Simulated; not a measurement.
Varying the input for BaP$_{2}$Ru$_{2}$

All trials start from this input:

```yaml
crystal:
  lattice:
    - [-2.018371472, 2.018371472, 6.1546472309]
    - [2.018371472, -2.018371472, 6.1546472309]
    - [2.018371472, 2.018371472, -6.1546472309]
  atoms:
    - { symbol: Ba, position: [0.0, 0.0, 0.0] }
    - { symbol: P, position: [0.65823139, 0.65823139, 0.0] }
    - { symbol: P, position: [0.34176861, 0.34176861, 0.0] }
    - { symbol: Ru, position: [0.75, 0.25, 0.5] }
    - { symbol: Ru, position: [0.25, 0.75, 0.5] }
basis:
  ecutwfc: 420
kpoints:
  mp_grid: { grid: [6, 6, 6] }
hamiltonian:
  xc: pbe
scf:
  occupations: { method: gaussian, width: 0.1 }
output:
  forces: true
  stress: true
  eigenvalues: true
```

Command:

```bash
dft run input.yaml --threads 1 --pin off --max-ram 1331MiB --backend cpu --events-out ev --progress --plain --runs-dir out
```

The run converges in 8 SCF iterations on 30 irreducible k-points: pressure 1.58 GPa, largest force 0.399 eV/Å, no gap.

The inputs are trials, many of them unsound on purpose. Their numbers show the effect of the settings and aren't properties of the material. Each trial's input is given as a difference from the reference's; energies are extrapolated to zero smearing where there is one, and pressure is positive in compression.

Trial 1:

```diff
 kpoints:
-  mp_grid: { grid: [6, 6, 6] }
+  mp_grid: { kspacing: 0.76 }
 hamiltonian:
+  hubbard:
+    sites: [{ species: Ru, l: d, u: 6.0, j: 0.45 }]
+    projectors: atomic
+accuracy: low
```

The run converges in 10 SCF iterations on 6 irreducible k-points: pressure -3.47 GPa, largest force 0.651 eV/Å. Under a U the state reached may not be the lowest.

Trial 2:

```diff
 kpoints:
-  mp_grid: { grid: [6, 6, 6] }
+  mp_grid: { grid: [4, 4, 4] }
+accuracy: medium
```

The run converges in 8 SCF iterations on 13 irreducible k-points: energy 9.87 meV per atom below the reference, pressure 1.63 GPa, largest force 0.451 eV/Å, no gap.

Trial 3:

```diff
 basis:
-  ecutwfc: 420
+  ecutwfc: "0.4 keV"
+  ecutrho_ratio: 3
 scf:
+  algorithm: direct_min
+  max_iter: 97
+relax:
+  adjacent_minimum: "off"
+  f_tol: -0.01
```

The program refuses the input:

```text
Error: YAML parse error: error: line 13 column 12: unknown unit factor `keV`
```

Next try, with these keys changed back:

```diff
 basis:
-  ecutwfc: "0.4 keV"
+  ecutwfc: 420
```

The program refuses the input:

```text
Error: invalid value for `relax.f_tol`: must be finite and > 0; got -0.01 eV/Å
```

Trial 4:

```diff
 crystal:
   atoms:
-    - { symbol: Ru, position: [0.75, 0.25, 0.5] }
-    - { symbol: Ru, position: [0.25, 0.75, 0.5] }
+    - { symbol: Ru, position: [0.75, 0.25, 0.5], spin: 2.0 }
+    - { symbol: Ru, position: [0.25, 0.75, 0.5], spin: 2.0 }
-basis:
-  ecutwfc: 420
+basis: {}
 kpoints:
-  mp_grid: { grid: [6, 6, 6] }
+  mp_grid: { grid: [4, 4, 4] }
 hamiltonian:
-  xc: pbe
+  xc: pbesol
 scf:
+  lower_state_search: "off"
+  max_iter: 62
 output:
+  populations: true
+magnetization:
+  spin_polarized: false
```

The program refuses the input:

```text
Error: inconsistent input (magnetization.spin_polarized): false but per-atom `spin:`, `per_species`, `initial_magnetization`, `magnetic_field`, or `spin_locking` is set
```

Next try, with these keys changed back:

```diff
 crystal:
   atoms:
-    - { symbol: Ru, position: [0.75, 0.25, 0.5], spin: 2.0 }
-    - { symbol: Ru, position: [0.25, 0.75, 0.5], spin: 2.0 }
+    - { symbol: Ru, position: [0.75, 0.25, 0.5] }
+    - { symbol: Ru, position: [0.25, 0.75, 0.5] }
 scf:
-  lower_state_search: "off"
 output:
-  populations: true
-magnetization:
-  spin_polarized: false
```

The run converges in 8 SCF iterations on 13 irreducible k-points: pressure -2.92 GPa, largest force 0.154 eV/Å, no gap.

Trial 5:

```diff
 kpoints:
-  mp_grid: { grid: [6, 6, 6] }
+  mp_grid: { grid: [2, 2, 2] }
 hamiltonian:
-  xc: pbe
+  xc: blyp
 scf:
+  mixing: { beta: 0.62, ndim: 3 }
+  initial_density: { chi_scale: 0, normalization: atom }
+  max_iter: 30
+  convergence: { dr2_threshold: "1e-5 eV" }
```

The run converges in 9 SCF iterations on 4 irreducible k-points: pressure 6.29 GPa, largest force 0.866 eV/Å, no gap. It warns that the SCF threshold is loose for the forces; that not every printed level is settled; that the SCF threshold is loose for the stress. Forces of BLYP on these PAW sets can be off by 10 %.

Trial 6:

```diff
 scf:
+  mixing: { mixing_beta: 0.3 }
+  max_iter: 79
```

The program refuses the input:

```text
Error: YAML parse error: error: line 20 column 13: unknown field `mixing_beta`, expected one of algorithm, preconditioner, beta, beta_mag, beta_mag_transverse, tau, ndim, q_tf, eps_inf, rho_ref, vacuum_switching, restart, globalisation, spin_hold, negative_modes
```

Next try, without the unknown key:

```diff
 scf:
-  mixing: { mixing_beta: 0.3 }
```

The run converges in 8 SCF iterations on 30 irreducible k-points: the reference's energy to 0.01 meV per atom, pressure 1.58 GPa, largest force 0.399 eV/Å, no gap.

Trial 7:

```diff
 basis:
+  ecutrho_ratio: 10
 kpoints:
-  mp_grid: { grid: [6, 6, 6] }
+  mp_grid: { grid: [2, 2, 2], shift: [0, 0, 0.5] }
 scf:
-  occupations: { method: gaussian, width: 0.1 }
+  occupations: { method: cold, width: 0.28 }
 output:
+  dos: { projected: true }
```

The run converges in 7 SCF iterations on 3 irreducible k-points: energy 51.2 meV per atom above the reference, pressure 3.18 GPa, largest force 1.181 eV/Å. It warns that the mesh lowers the symmetry.

Trial 8:

```diff
 kpoints:
-  mp_grid: { grid: [6, 6, 6] }
+  mp_grid: { kspacing: 0.98 }
 hamiltonian:
+  dispersion: d3bj
 scf:
+  mixing: { algorithm: broyden, beta: 0.44, ndim: 2 }
+  max_iter: 20
```

The run converges in 9 SCF iterations on 6 irreducible k-points: pressure -1.60 GPa, largest force 0.527 eV/Å.